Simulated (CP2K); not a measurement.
# CeO2 (Fm-3m) in CP2K: further runs

Aim: see how the results for CeO2 move with the level of theory and the settings. Levels: PBEsol, LDA. Tasks: band structure.

Program: CP2K 2026.2. These are calculated values, not measurements. Logs are shortened: lines on timing, memory, paths and dates and some standing lists are left out, and cuts for length are marked.

## Step 1: The structure

Symmetry: Fm-3m, No. 225, cubic system. Conventional cell: a = 5.407 Å, b = 5.407 Å, c = 5.407 Å, α = 90.00°, β = 90.00°, γ = 90.00°. Around Ce (site symmetry m-3m) lie 8 O at 2.34 Å. O (site symmetry -43m) is surrounded by 4 Ce at 2.34 Å.

## Step 2: Band structure, PBEsol, collinear spin, ferromagnetic start

ceo2_bands.inp reads:

```
&GLOBAL
  PROJECT ceo2_bands
  RUN_TYPE ENERGY_FORCE
  PRINT_LEVEL LOW
&END GLOBAL
&FORCE_EVAL
  METHOD QS
  STRESS_TENSOR ANALYTICAL
  &DFT
    BASIS_SET_FILE_NAME BASIS_MOLOPT_UCL
    BASIS_SET_FILE_NAME BASIS_MOLOPT_UZH
    POTENTIAL_FILE_NAME GTH_POTENTIALS
    UKS T
    MULTIPLICITY 3
    &MGRID
      CUTOFF 600
      REL_CUTOFF 60
      NGRIDS 4
    &END MGRID
    &QS
      METHOD GPW
      EPS_DEFAULT 1.0E-9
    &END QS
    &KPOINTS
      SCHEME MONKHORST-PACK 9 9 9
      GAMMA_CENTERED T
      SYMMETRY T
      SYMMETRY_BACKEND SPGLIB
    &END KPOINTS
    &SCF
      SCF_GUESS ATOMIC
      EPS_SCF 1.0E-6
      MAX_SCF 150
      ADDED_MOS 17 19
      CHOLESKY OFF
      EPS_EIGVAL 1.0E-7
      &DIAGONALIZATION ON
        ALGORITHM STANDARD
      &END DIAGONALIZATION
      &MIXING ON
        METHOD PULAY_MIXING
        ALPHA 0.4
        BETA 1.5
        NBUFFER 6
      &END MIXING
      &SMEAR ON
        METHOD FERMI_DIRAC
        ELECTRONIC_TEMPERATURE 580.23
      &END SMEAR
    &END SCF
    &XC
      &XC_FUNCTIONAL
        &PBE
          PARAMETRIZATION PBESOL
        &END PBE
      &END XC_FUNCTIONAL
    &END XC
    &PRINT
      &KPOINTS ON
      &END KPOINTS
      &MULLIKEN ON
      &END MULLIKEN
      &MO ON
        ENERGIES T
        OCCUPATION_NUMBERS T
        &EACH
          QS_SCF 0
        &END EACH
        ADD_LAST NUMERIC
      &END MO
      &BAND_STRUCTURE
        FILE_NAME bands.bs
        ADDED_MOS 4
        &KPOINT_SET
          UNITS B_VECTOR
          NPOINTS 10
          SPECIAL_POINT GAMMA 0.00000000 0.00000000 0.00000000
          SPECIAL_POINT X 0.50000000 0.00000000 0.50000000
          SPECIAL_POINT W 0.50000000 0.25000000 0.75000000
          SPECIAL_POINT K 0.37500000 0.37500000 0.75000000
          SPECIAL_POINT GAMMA 0.00000000 0.00000000 0.00000000
          SPECIAL_POINT L 0.50000000 0.50000000 0.50000000
          SPECIAL_POINT U 0.62500000 0.25000000 0.62500000
          SPECIAL_POINT W 0.50000000 0.25000000 0.75000000
          SPECIAL_POINT L 0.50000000 0.50000000 0.50000000
          SPECIAL_POINT K 0.37500000 0.37500000 0.75000000
        &END KPOINT_SET
        &KPOINT_SET
          UNITS B_VECTOR
          NPOINTS 10
          SPECIAL_POINT U 0.62500000 0.25000000 0.62500000
          SPECIAL_POINT X 0.50000000 0.00000000 0.50000000
        &END KPOINT_SET
      &END BAND_STRUCTURE
    &END PRINT
  &END DFT
  &SUBSYS
    &CELL
      A 3.8235384979 0.0000000000 0.0000000000
      B 1.9117692490 3.3112814715 0.0000000000
      C 1.9117692490 1.1037604905 3.1219061106
      PERIODIC XYZ
    &END CELL
    &COORD
      SCALED
      Ce  0.0000000000 0.0000000000 0.0000000000
      O   0.7500000000 0.7500000000 0.7500000000
      O   0.2500000000 0.2500000000 0.2500000000
    &END COORD
    &KIND Ce
      BASIS_SET DZVP-MOLOPT-SR-GTH-q12
      POTENTIAL GTH-PBE-q12
      MAGNETIZATION 1.0
    &END KIND
    &KIND O
      BASIS_SET DZVP-MOLOPT-PBE-GTH-q6
      POTENTIAL GTH-PBE-q6
      POTENTIAL_FILE_NAME POTENTIAL_UZH
    &END KIND
    &PRINT
      &ATOMIC_COORDINATES ON
      &END ATOMIC_COORDINATES
      &CELL ON
      &END CELL
    &END PRINT
  &END SUBSYS
  &PRINT
    &FORCES ON
    &END FORCES
    &STRESS_TENSOR ON
    &END STRESS_TENSOR
  &END PRINT
&END FORCE_EVAL
```

Potentials or basis: GTH_POTENTIALS Ce GTH-PBE-q12; POTENTIAL_UZH O GTH-PBE-q6; DZVP-MOLOPT-SR-GTH, DZVP-MOLOPT-PBE-GTH basis.

The run is started by

```console
$ OMP_NUM_THREADS=4 cp2k.psmp -i ceo2_bands.inp -o ceo2_bands.out
```

ceo2_bands.out:

```text

 CP2K| version string:                                       CP2K version 2026.2
 CP2K| Input file name                                            ceo2_bands.inp

 GLOBAL| Force Environment number                                              1
 GLOBAL| Basis set file name                                    BASIS_MOLOPT_UCL
 GLOBAL| Potential file name                                      GTH_POTENTIALS
 GLOBAL| MM Potential file name                                     MM_POTENTIAL
 GLOBAL| Coordinate file name                                      __STD_INPUT__
 GLOBAL| Method name                                                        CP2K
 GLOBAL| Project name                                                 ceo2_bands
 GLOBAL| Run type                                                   ENERGY_FORCE
 GLOBAL| FFT library                                                       FFTW3
 GLOBAL| Diagonalization library                                       ScaLAPACK
 GLOBAL| Cholesky decomposition library                                ScaLAPACK
 GLOBAL| DGEMM library                                                      BLAS
 GLOBAL| Direct generalized diagonalization requested                          F
 GLOBAL| Matrix multiplication library                                 ScaLAPACK
 GLOBAL| Global print level                                                  LOW
 GLOBAL| Total number of message passing processes                             1
 GLOBAL| Number of threads for this process                                    4
 GLOBAL| CPU model name                          AMD EPYC 7R43 64-Core Processor

 CELL| Volume [angstrom^3]:                                            39.525867
 CELL| Vector a [angstrom]:       3.824     0.000     0.000   |a| =     3.823538
 CELL| Vector b [angstrom]:       1.912     3.311     0.000   |b| =     3.823538
 CELL| Vector c [angstrom]:       1.912     1.104     3.122   |c| =     3.823538
 CELL| Angle (b,c), alpha [degree]:                                    60.000000
 CELL| Angle (a,c), beta  [degree]:                                    60.000000
 CELL| Angle (a,b), gamma [degree]:                                    60.000000
 CELL| Numerically orthorhombic:                                              NO
 CELL| Periodicity                                                           XYZ

 CELL_REF| Volume [angstrom^3]:                                        39.525867
 CELL_REF| Vector a [angstrom     3.824     0.000     0.000   |a| =     3.823538
 CELL_REF| Vector b [angstrom     1.912     3.311     0.000   |b| =     3.823538
 CELL_REF| Vector c [angstrom     1.912     1.104     3.122   |c| =     3.823538
 CELL_REF| Angle (b,c), alpha [degree]:                                60.000000
 CELL_REF| Angle (a,c), beta  [degree]:                                60.000000
 CELL_REF| Angle (a,b), gamma [degree]:                                60.000000
 CELL_REF| Numerically orthorhombic:                                          NO
 CELL_REF| Periodicity                                                       XYZ
[... 9 lines left out ...]
 TOTAL NUMBERS AND MAXIMUM NUMBERS

  Total number of            - Atomic kinds:                                   2
                             - Atoms:                                          3
                             - Shell sets:                                     3
                             - Shells:                                        20
                             - Primitive Cartesian functions:                 17
                             - Cartesian basis functions:                     84
                             - Spherical basis functions:                     68

  Maximum angular momentum of- Orbital basis functions:                        4
                             - Local part of the GTH pseudopotential:          2
                             - Non-local part of the GTH pseudopotential:      3

 MODULE QUICKSTEP: ATOMIC COORDINATES IN ANGSTROM

   Atom Kind Element         X             Y             Z       Z(eff)     Mass
      1    1 Ce   58      0.000000      0.000000      0.000000  12.0000 140.1160
      2    2 O     8      5.735308      3.311281      2.341430   6.0000  15.9994
      3    2 O     8      1.911769      1.103760      0.780477   6.0000  15.9994

 SCF PARAMETERS         Density guess:                                    ATOMIC
                        --------------------------------------------------------
                        max_scf:                                             150
                        max_scf_history:                                       0
                        max_diis:                                              4
[... 5 lines left out ...]
                        --------------------------------------------------------
                        level_shift [a.u.]:                             0.000000
[... 78 lines left out ...]

 SCF WAVEFUNCTION OPTIMIZATION

  Step     Update method      Time    Convergence         Total energy    Change
  ------------------------------------------------------------------------------
     1 NoMix/Diag. 0.40E+00   13.3     1.90847985       -71.0634779770 -7.11E+01
     2 Pulay/Diag. 0.40E+00   13.0     0.07919687       -70.3380471911  7.25E-01
     3 Pulay/Diag. 0.40E+00   12.7     0.10695586       -70.9245784741 -5.87E-01
     4 Pulay/Diag. 0.40E+00   13.0     0.05649666       -70.0959227636  8.29E-01
     5 Pulay/Diag. 0.40E+00   12.9     0.00686028       -70.9771291286 -8.81E-01
     6 Pulay/Diag. 0.40E+00   12.7     0.00499226       -70.8529210039  1.24E-01
     7 Pulay/Diag. 0.40E+00   12.6     0.00180075       -70.8140847909  3.88E-02
     8 Pulay/Diag. 0.40E+00   12.9     0.00059570       -70.8325053243 -1.84E-02
     9 Pulay/Diag. 0.40E+00   12.7     0.00003857       -70.8268287262  5.68E-03
    10 Pulay/Diag. 0.40E+00   13.2     0.00008554       -70.8271114172 -2.83E-04
    11 Pulay/Diag. 0.40E+00   12.6     0.00003861       -70.8273879290 -2.77E-04
[... 17 lines left out ...]
    29 Pulay/Diag. 0.40E+00   13.2     0.00002520       -70.8272926580 -2.75E-07
    30 Pulay/Diag. 0.40E+00   13.7     0.00001913       -70.8272993673 -6.71E-06
    31 Pulay/Diag. 0.40E+00   13.2     0.00001210       -70.8272970534  2.31E-06
    32 Pulay/Diag. 0.40E+00   13.2     0.00000447       -70.8272967040  3.49E-07
    33 Pulay/Diag. 0.40E+00   13.2     0.00000418       -70.8272967992 -9.52E-08
    34 Pulay/Diag. 0.40E+00   13.2     0.00000313       -70.8272959715  8.28E-07
    35 Pulay/Diag. 0.40E+00   13.7     0.00000174       -70.8272958316  1.40E-07
    36 Pulay/Diag. 0.40E+00   13.0     0.00000125       -70.8272957158  1.16E-07
    37 Pulay/Diag. 0.40E+00   13.0     0.00000169       -70.8272957424 -2.66E-08
    38 Pulay/Diag. 0.40E+00   13.4     0.00000076       -70.8272957381  4.35E-09

  *** SCF run converged in    38 steps ***

  Electronic density on regular grids:        -23.9999999626        0.0000000374
  Core density on regular grids:               23.9999999854       -0.0000000146
  Total charge density on r-space grids:        0.0000000228
  Total charge density g-space grids:           0.0000000228

  Overlap energy of the core charge distribution:               0.00000000000277
  Self energy of the core charge distribution:               -160.48734218342904
  Core Hamiltonian energy:                                     40.98848552662361
  Hartree energy:                                              60.73926247098210
  Exchange-correlation energy:                                -12.06770155222506
  Electronic entropic energy:                                  -0.00000000001284
  Fermi energy:                                                 0.34851354890040

  Total energy:                                               -70.82729573805847
  Total energy (extrapolated to T->0):                        -70.82729573805204

 MO| ALPHA EIGENVALUES AND OCCUPATION NUMBERS FOR K POINT 1
 MO|
 MO|  Index      Eigenvalue [a.u.]        Eigenvalue [eV]             Occupation
 MO|      1              -0.870934             -23.699320               1.000000
 MO|      2              -0.367415              -9.997857               1.000000
 MO|      3              -0.282360              -7.683416               1.000000
 MO|      4              -0.234620              -6.384326               1.000000
 MO|      5              -0.234620              -6.384326               1.000000
 MO|      6              -0.135440              -3.685521               1.000000
[... 490 lines left out ...]
 MO|     29               1.100817              29.954761               0.000000
 MO|     30               1.111400              30.242737               0.000000
 MO| Sum:                                                              12.000000
 MO| E(Fermi):            0.348514 a.u.          9.483536 eV
 MO| Band gap:            0.018072 a.u.          0.491777 eV

 [... the levels of further k-points ...]

  Integrated spin density:                                          0.0000000000
  Integrated absolute spin density:                                 0.0000220860

 !-----------------------------------------------------------------------------!
                     Mulliken Population Analysis

 #  Atom  Element  Kind  Atomic population (alpha,beta) Net charge  Spin moment
       1     Ce       1         5.409075     5.409086     1.181840    -0.000011
       2     O        2         3.295463     3.295457    -0.590920     0.000006
       3     O        2         3.295463     3.295457    -0.590920     0.000006
 # Total charge and spin       12.000000    12.000000     0.000000    -0.000000

 !-----------------------------------------------------------------------------!

 KPOINTS| Band Structure Calculation
 KPOINTS| Number of k-point sets                                               2
 KPOINTS| Number of added MOs/bands                                            4
 KPOINTS| Number of k-points in set    1                                      91
 KPOINTS| In units of b-vector [2pi/Bohr]
 KPOINTS| Special point     1       GAMMA     0.000000     0.000000     0.000000
 KPOINTS| Special point     2           X     0.500000     0.000000     0.500000
 KPOINTS| Special point     3           W     0.500000     0.250000     0.750000
 KPOINTS| Special point     4           K     0.375000     0.375000     0.750000
 KPOINTS| Special point     5       GAMMA     0.000000     0.000000     0.000000
 KPOINTS| Special point     6           L     0.500000     0.500000     0.500000
 KPOINTS| Special point     7           U     0.625000     0.250000     0.625000
 KPOINTS| Special point     8           W     0.500000     0.250000     0.750000
 KPOINTS| Special point     9           L     0.500000     0.500000     0.500000
 KPOINTS| Special point    10           K     0.375000     0.375000     0.750000
 KPOINTS| Number of k-points in set    2                                      11
 KPOINTS| In units of b-vector [2pi/Bohr]
 KPOINTS| Special point     1           U     0.625000     0.250000     0.625000
 KPOINTS| Special point     2           X     0.500000     0.000000     0.500000

 ENERGY| Total FORCE_EVAL ( QS ) energy [hartree]            -70.827295740305374

 FORCES| Atomic forces [hartree/bohr]
 FORCES|   Atom     x               y               z               |f|
 FORCES|      1  4.77995804E-10 -2.91018351E-10 -3.83239452E-10   6.78265543E-10
 FORCES|      2 -3.93897231E-07  3.59578583E-07 -5.89608988E-07   7.95041222E-07
 FORCES|      3  4.71449185E-07 -4.07351117E-07  5.25249811E-07   8.14915106E-07
 FORCES| Sum     7.80299496E-08 -4.80635525E-08 -6.47424166E-08
 FORCES| Total atomic force                                       1.12206767E-07

 STRESS| Analytical stress tensor [bar]
 STRESS|                        x                   y                   z
 STRESS|      x        1.36654460665E+04   4.59347513904E+00   3.23778309946E+00
 STRESS|      y        4.59347513904E+00   1.36602236405E+04   1.79398749312E+00
 STRESS|      z        3.23778309946E+00   1.79398749312E+00   1.36586569319E+04
 STRESS| 1/3 Trace                                             1.36614422130E+04
 STRESS| Determinant                                           2.54970266508E+12

 STRESS| Eigenvectors and eigenvalues of the analytical stress tensor [bar]
 STRESS|                        1                   2                   3
 STRESS| Eigenvalues   1.36573540542E+04   1.36575783622E+04   1.36693942226E+04
 STRESS|      x          -0.438935117394     -0.371239644753      0.818240239100
 STRESS|      y           0.148632283289      0.868109352045      0.473597505544
 STRESS|      z           0.886140173496     -0.329495491709      0.325865484303
```

It took 9 min on 4 threads of AMD EPYC 7R43 (Zen 3), shared host; peak memory 0.81 GiB.

What came out:

```yaml
Free_energy: -1927.3087 eV
Pressure: 1.4 GPa
Net_moment: 0.00 μB per cell
Absolute_moment: 0.00 μB per cell
Mulliken_charges: Ce +1.18; O -0.59 e
```

Caveat: the magnetic or orbital state may not be the lowest; Mulliken charges move with the basis; the potentials were made for another functional, which shifts forces and pressure; spin-orbit coupling is left out, which moves the levels of the heavy elements; the basis of atomic orbitals isn't converged, which shifts pressures, moduli and gaps; without U or exact exchange the f levels are misplaced, which can shift volumes.

## Step 3: Band structure, LDA, collinear spin, ferromagnetic start

ceo2_bands.inp: that of step 2 with these lines changed.

```diff
@@ -17,3 +17,3 @@
       REL_CUTOFF 60
-      NGRIDS 4
+      NGRIDS 5
     &END MGRID
@@ -47,3 +47,3 @@
         METHOD FERMI_DIRAC
-        ELECTRONIC_TEMPERATURE 580.23
+        ELECTRONIC_TEMPERATURE [K] 1160.452
       &END SMEAR
@@ -52,5 +52,6 @@
       &XC_FUNCTIONAL
-        &PBE
-          PARAMETRIZATION PBESOL
-        &END PBE
+        &LDA_X
+        &END LDA_X
+        &LDA_C_PW
+        &END LDA_C_PW
       &END XC_FUNCTIONAL
@@ -72,6 +73,6 @@
         FILE_NAME bands.bs
-        ADDED_MOS 4
+        ADDED_MOS 2
         &KPOINT_SET
           UNITS B_VECTOR
-          NPOINTS 10
+          NPOINTS 6
           SPECIAL_POINT GAMMA 0.00000000 0.00000000 0.00000000
@@ -89,3 +90,3 @@
           UNITS B_VECTOR
-          NPOINTS 10
+          NPOINTS 6
           SPECIAL_POINT U 0.62500000 0.25000000 0.62500000
@@ -98,5 +99,4 @@
     &CELL
-      A 3.8235384979 0.0000000000 0.0000000000
-      B 1.9117692490 3.3112814715 0.0000000000
-      C 1.9117692490 1.1037604905 3.1219061106
+      ABC 3.8235384979 3.8235384979 3.8235384979
+      ALPHA_BETA_GAMMA 59.9999999998 59.9999999995 59.9999999991
       PERIODIC XYZ
@@ -104,6 +104,5 @@
     &COORD
-      SCALED
       Ce  0.0000000000 0.0000000000 0.0000000000
-      O   0.7500000000 0.7500000000 0.7500000000
-      O   0.2500000000 0.2500000000 0.2500000000
+      O   5.7353077469 3.3112814715 2.3414295830
+      O   1.9117692490 1.1037604905 0.7804765276
     &END COORD
@@ -111,3 +110,3 @@
       BASIS_SET DZVP-MOLOPT-SR-GTH-q12
-      POTENTIAL GTH-PBE-q12
+      POTENTIAL GTH-PADE-q12
       MAGNETIZATION 1.0
@@ -116,4 +115,3 @@
       BASIS_SET DZVP-MOLOPT-PBE-GTH-q6
-      POTENTIAL GTH-PBE-q6
-      POTENTIAL_FILE_NAME POTENTIAL_UZH
+      POTENTIAL GTH-PADE-q6
     &END KIND
```

Potentials or basis: GTH_POTENTIALS Ce GTH-PADE-q12, O GTH-PADE-q6; DZVP-MOLOPT-SR-GTH, DZVP-MOLOPT-PBE-GTH basis.

The run is started by

```console
$ OMP_NUM_THREADS=4 cp2k.psmp -i ceo2_bands.inp -o ceo2_bands.out
```

Wall time 3.3 min (4 threads of AMD EPYC 7R43 (Zen 3), shared host); peak memory 0.76 GiB.

The run converged. Its results:

- Free energy: -1933.2233 eV
- Pressure: -3.9 GPa
- Net moment: 0.00 μB per cell
- Absolute moment: 0.00 μB per cell
- Mulliken charges: Ce +1.04; O -0.52 e

Caveat: the magnetic or orbital state may not be the lowest; Mulliken charges move with the basis; spin-orbit coupling is left out, which moves the levels of the heavy elements; the basis of atomic orbitals isn't converged, which shifts pressures, moduli and gaps; without U or exact exchange the f levels are misplaced, which can shift volumes. The state reached can hang on the start; a lower one may exist.
